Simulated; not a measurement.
# Bands of YbN

```
Yb N
1.0
     0.00000    2.39260    2.39260
     2.39260    0.00000    2.39260
     2.39260    2.39260    0.00000
Yb N
1 1
Direct
  0.00000 0.00000 0.00000
  0.50000 0.50000 0.50000
```

Atoms are numbered in the order listed.

The cell is COD entry 9008771, as deposited and not checked against the literature; nothing was relaxed.

Where the f shell is localised, expect the real compound to differ from this run without U.

Spin–orbit coupling is left out, though it moves levels of the heavy atoms by tenths of an eV or more.

All numbers below come from DFT, PBE, all-electron LAPW, scalar-relativistic.

The runs use a Γ-centred 12×12×12 k mesh, Fermi–Dirac smearing of 0.05 eV, basis error target 0.25 meV/atom, no spin polarisation.

Points in fractions of the reciprocal vectors of this cell: Γ (0, 0, 0), X (0.5, 0, 0.5), U (0.625, 0.25, 0.625), K (0.375, 0.375, 0.75), L (0.5, 0.5, 0.5), W (0.5, 0.25, 0.75). The path joins them by straight lines in the order Γ–X–U–K–Γ–L–W–X; legs that retrace an earlier one aren't tabulated. Energies are in eV from the Fermi level.

(1) Metal or insulator at this level of theory?

(2) Tabulate bands 21 to 26, counted from the lowest band of the run, along the path.

Results:

(1) No gap opens: metallic or semimetallic.

(2) 
```json
{"k (1/Å)": "0.00", "point": "Γ", "band 21": "-0.39", "band 22": "0.94", "band 23": "0.94", "band 24": "0.94", "band 25": "4.04", "band 26": "4.17"}
{"k (1/Å)": "0.33", "point": "", "band 21": "-0.41", "band 22": "0.06", "band 23": "0.67", "band 24": "0.67", "band 25": "3.45", "band 26": "4.83"}
{"k (1/Å)": "0.66", "point": "", "band 21": "-0.46", "band 22": "-0.37", "band 23": "0.44", "band 24": "0.44", "band 25": "2.18", "band 26": "5.96"}
{"k (1/Å)": "0.98", "point": "", "band 21": "-0.48", "band 22": "-0.43", "band 23": "0.42", "band 24": "0.42", "band 25": "1.18", "band 26": "7.41"}
{"k (1/Å)": "1.31", "point": "X", "band 21": "-0.48", "band 22": "-0.37", "band 23": "0.46", "band 24": "0.46", "band 25": "0.80", "band 26": "8.42"}
{"k (1/Å)": "1.43", "point": "", "band 21": "-0.48", "band 22": "-0.37", "band 23": "0.16", "band 24": "0.40", "band 25": "1.18", "band 26": "8.55"}
{"k (1/Å)": "1.55", "point": "", "band 21": "-0.48", "band 22": "-0.37", "band 23": "-0.16", "band 24": "0.25", "band 25": "1.77", "band 26": "8.85"}
{"k (1/Å)": "1.66", "point": "", "band 21": "-0.48", "band 22": "-0.37", "band 23": "-0.35", "band 24": "0.06", "band 25": "2.48", "band 26": "8.15"}
{"k (1/Å)": "1.78", "point": "U", "band 21": "-0.48", "band 22": "-0.44", "band 23": "-0.37", "band 24": "-0.11", "band 25": "3.30", "band 26": "7.48"}
{"k (1/Å)": "1.98", "point": "", "band 21": "-0.48", "band 22": "-0.46", "band 23": "-0.37", "band 24": "-0.20", "band 25": "4.03", "band 26": "6.50"}
{"k (1/Å)": "2.18", "point": "", "band 21": "-0.49", "band 22": "-0.45", "band 23": "-0.36", "band 24": "-0.25", "band 25": "5.12", "band 26": "5.22"}
{"k (1/Å)": "2.38", "point": "", "band 21": "-0.48", "band 22": "-0.46", "band 23": "-0.37", "band 24": "-0.20", "band 25": "4.03", "band 26": "6.50"}
{"k (1/Å)": "2.58", "point": "K", "band 21": "-0.48", "band 22": "-0.44", "band 23": "-0.37", "band 24": "-0.11", "band 25": "3.30", "band 26": "7.48"}
{"k (1/Å)": "2.93", "point": "", "band 21": "-0.47", "band 22": "-0.43", "band 23": "-0.33", "band 24": "-0.33", "band 25": "5.82", "band 26": "6.10"}
{"k (1/Å)": "3.28", "point": "", "band 21": "-0.42", "band 22": "-0.31", "band 23": "-0.26", "band 24": "-0.07", "band 25": "4.71", "band 26": "5.65"}
{"k (1/Å)": "3.63", "point": "", "band 21": "-0.39", "band 22": "0.13", "band 23": "0.31", "band 24": "0.55", "band 25": "4.21", "band 26": "4.56"}
{"k (1/Å)": "3.97", "point": "Γ", "band 21": "-0.39", "band 22": "0.94", "band 23": "0.94", "band 24": "0.94", "band 25": "4.04", "band 26": "4.17"}
{"k (1/Å)": "4.26", "point": "", "band 21": "-0.39", "band 22": "0.32", "band 23": "0.53", "band 24": "0.53", "band 25": "4.21", "band 26": "4.60"}
{"k (1/Å)": "4.54", "point": "", "band 21": "-0.38", "band 22": "-0.23", "band 23": "-0.08", "band 24": "-0.08", "band 25": "4.63", "band 26": "5.73"}
{"k (1/Å)": "4.83", "point": "", "band 21": "-0.39", "band 22": "-0.39", "band 23": "-0.38", "band 24": "-0.37", "band 25": "5.62", "band 26": "7.15"}
{"k (1/Å)": "5.11", "point": "L", "band 21": "-0.46", "band 22": "-0.46", "band 23": "-0.38", "band 24": "-0.38", "band 25": "6.63", "band 26": "7.53"}
{"k (1/Å)": "5.34", "point": "", "band 21": "-0.47", "band 22": "-0.46", "band 23": "-0.37", "band 24": "-0.37", "band 25": "6.43", "band 26": "6.47"}
{"k (1/Å)": "5.58", "point": "", "band 21": "-0.48", "band 22": "-0.45", "band 23": "-0.37", "band 24": "-0.32", "band 25": "5.59", "band 26": "5.82"}
{"k (1/Å)": "5.81", "point": "", "band 21": "-0.49", "band 22": "-0.45", "band 23": "-0.36", "band 24": "-0.25", "band 25": "5.12", "band 26": "5.22"}
{"k (1/Å)": "6.04", "point": "W", "band 21": "-0.49", "band 22": "-0.46", "band 23": "-0.37", "band 24": "-0.25", "band 25": "4.99", "band 26": "4.99"}
{"k (1/Å)": "6.20", "point": "", "band 21": "-0.47", "band 22": "-0.42", "band 23": "-0.37", "band 24": "-0.19", "band 25": "3.65", "band 26": "6.41"}
{"k (1/Å)": "6.37", "point": "", "band 21": "-0.48", "band 22": "-0.37", "band 23": "-0.26", "band 24": "-0.02", "band 25": "2.45", "band 26": "7.83"}
{"k (1/Å)": "6.53", "point": "", "band 21": "-0.48", "band 22": "-0.37", "band 23": "0.05", "band 24": "0.28", "band 25": "1.44", "band 26": "8.53"}
{"k (1/Å)": "6.70", "point": "X", "band 21": "-0.48", "band 22": "-0.37", "band 23": "0.46", "band 24": "0.46", "band 25": "0.80", "band 26": "8.42"}
```

Cost: the run behind this (2 atoms in its input) took 35 s (wall time) on one thread (processor not recorded). The program was a development build.
